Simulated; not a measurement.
Input and command of a calculation (plane waves; scalar-relativistic PAW potentials unless the input names others):

```yaml
crystal:
  lattice:
    - [0.0, 3.205, 3.205]
    - [3.205, 0.0, 3.205]
    - [3.205, 3.205, 0.0]
  atoms:
    - { symbol: Cd, position: [-0.0163806552, 0.0163806552, 0.0163806552] }
    - { symbol: Te, position: [0.7644311519, 0.7355688481, 0.7355688481] }
basis:
  ecutwfc: 420
kpoints:
  mp_grid: { grid: [8, 8, 8] }
hamiltonian:
  xc: pbe
scf:
  occupations: { method: gaussian, width: 2.0 }
  max_iter: 80
output:
  forces: true
  eigenvalues: true
  stress: true
```

```bash
dft run input.yaml --threads 2 --pin off --max-ram 5120MiB --backend cpu --events-out ev --progress --plain --runs-dir out
```

Abridged log:
```
Basis set: ecut = 420 eV, 1243 PW (Γ), exchange–correlation on 64×64×64 points (8 copies of the dense FFT grid, shifted against one another)
Bands: 29, of which v1, the nominal top of the filled ones, is band 18 counted from 1 (17 counted from 0)
Symmetry: 4 space group operations
k-points: 95 of 512 (time reversal used)
SCF iter   1: F=—  HF=-15235.453537 eV  |F-HF|=—  |Δ(HF+E_count)|=         —  Δρ=4.45e-3  dr2=2.90e-2  ethr=1.77e-3  ⟨swp⟩=6.5  Hψ=12757  notcnv=0
SCF iter   2: F=—  HF=-15235.448737 eV  |F-HF|=—  |Δ(HF+E_count)|=   4.80e-3  Δρ=2.94e-3  dr2=1.32e-2  ethr=8.07e-5  ⟨swp⟩=1.3  Hψ=3548  notcnv=0
SCF iter   3: F=—  HF=-15235.446365 eV  |F-HF|=—  |Δ(HF+E_count)|=   2.37e-3  Δρ=9.36e-4  dr2=6.58e-4  ethr=3.67e-5  ⟨swp⟩=2.0  Hψ=3374  notcnv=0
SCF iter   4: F=—  HF=-15235.446383 eV  |F-HF|=—  |Δ(HF+E_count)|=   1.76e-5  Δρ=4.03e-4  dr2=9.73e-5  ethr=1.83e-6  ⟨swp⟩=2.1  Hψ=3724  notcnv=0
SCF iter   5: F=—  HF=-15235.446417 eV  |F-HF|=—  |Δ(HF+E_count)|=   3.45e-5  Δρ=6.90e-5  dr2=4.13e-6  ethr=2.70e-7  ⟨swp⟩=2.0  Hψ=3691  notcnv=0
SCF iter   6: F=—  HF=-15235.446420 eV  |F-HF|=—  |Δ(HF+E_count)|=   2.83e-6  Δρ=2.27e-5  dr2=3.12e-7  ethr=1.15e-8  ⟨swp⟩=2.0  Hψ=3831  notcnv=0
SCF iter   7: F=-15235.446421 eV  HF=-15235.446420 eV  |F-HF|=3.16e-8  |Δ(HF+E_count)|=   2.68e-7  Δρ=7.30e-6  dr2=3.50e-8  ethr=2.78e-10  ⟨swp⟩=8.5  Hψ=12709  notcnv=0
SCF 1 converged in 7 iterations: F = -15235.446421 eV  dr2 = 3.50e-8
SCF converged after 7 iterations
Free energy (F): -15235.446421 eV
Harris-Foulkes:  -15235.446420 eV  (|F-HF|=3.16e-8)
Internal energy: -15234.339126 eV  (E = F + TS)
E sigma→0 (E₀):  -15234.892773 eV
Entropy (-TS):   -1.107295 eV (-553.647 meV/atom)
Fermi energy:    8.888907 eV
--- Forces (eV/Å), atoms counted from 1 ---
  atom   1  Cd    -0.95697992     0.00000000     0.00000000
  atom   2  Te     0.95701957     0.00000000     0.00000000
--- Stress (GPa, compression-positive) ---
        5.802871       0.000000       0.000000
        0.000000       6.714465      -4.238214
        0.000000      -4.238214       6.714465
  P = ⅓ Tr σ = 6.4106 GPa (64.106 kbar)
```

Find the fault.

The fault is a smearing of electronvolts (scf.occupations: {"method": "gaussian", "width": 0.05} → {"method": "gaussian", "width": 2.0}, the first being the value of the sound run). Setting it back cures it. The run converged all the same, with an energy at zero smearing 132 meV/atom above the reference's, pressure 6.41 GPa, largest force 0.957 eV/Å, no gap on the mesh, so convergence alone doesn't show that an input is right. A reference run from the same start on usual settings converged with pressure 4.91 GPa, largest force 1.014 eV/Å, gap on the mesh 0.80 eV.

The run took 6.2 s on 2 threads of Arm Neoverse V2 (shared host), peak memory 0.46 GiB.